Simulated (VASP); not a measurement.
LaH3O3:

```
La H O
1.0
     6.51449    0.00000    0.00000
    -3.25725    5.64172    0.00000
     0.00000    0.00000    3.83458
La H O
2 6 6
Direct
  0.33333 0.66667 0.31664
  0.66667 0.33333 0.81664
  0.86783 0.72487 0.34948
  0.85705 0.13217 0.34948
  0.27513 0.14295 0.34948
  0.13217 0.27513 0.84948
  0.14295 0.86783 0.84948
  0.72487 0.85705 0.84948
  0.91947 0.61154 0.30617
  0.69206 0.08053 0.30617
  0.38846 0.30794 0.30617
  0.08053 0.38846 0.80617
  0.30794 0.91947 0.80617
  0.61154 0.69206 0.80617
```

The cell is a database's computed one.

Base run:

| Quantity | Value |
| --- | --- |
| Program | VASP 6.6.1 |
| Functional | r2SCAN |
| Potentials or basis | VASP PAW PBE potentials, release 64 (La, H, O) |
| Cutoff | 520 eV |
| k mesh | 4 × 4 × 6 |
| Occupations | fermi-dirac, width 0.02 eV |
| Spin | no spin polarisation |

Its results: band gap on the k mesh 4.37 eV, direct; pressure 0.1 GPa; largest force 0.024 eV/Å.

The run is repeated on the same cell with these changes: functional from r2SCAN to PBE. What comes out?

Band gap on the k mesh 3.84 eV, direct; pressure 2.6 GPa; largest force 0.368 eV/Å.

r2SCAN gives the wider gap, since meta-GGAs in the generalised Kohn-Sham scheme recover part of the derivative discontinuity.

Caveats: spin-orbit coupling is left out, which moves the levels of the heavy elements; the PAW data sets were made with another functional, which shifts forces and pressure a little (some runs).

A k mesh can miss the band edges.

Of two timed runs behind this (inputs of 14 atoms), the shorter took 82 s of wall time and the longer 7.3 min, on one MPI rank of Intel Xeon Platinum 8559C (Emerald Rapids). Launch command: `mpirun -np 1 vasp_std > vasp.out`. The hosts were shared with other jobs.
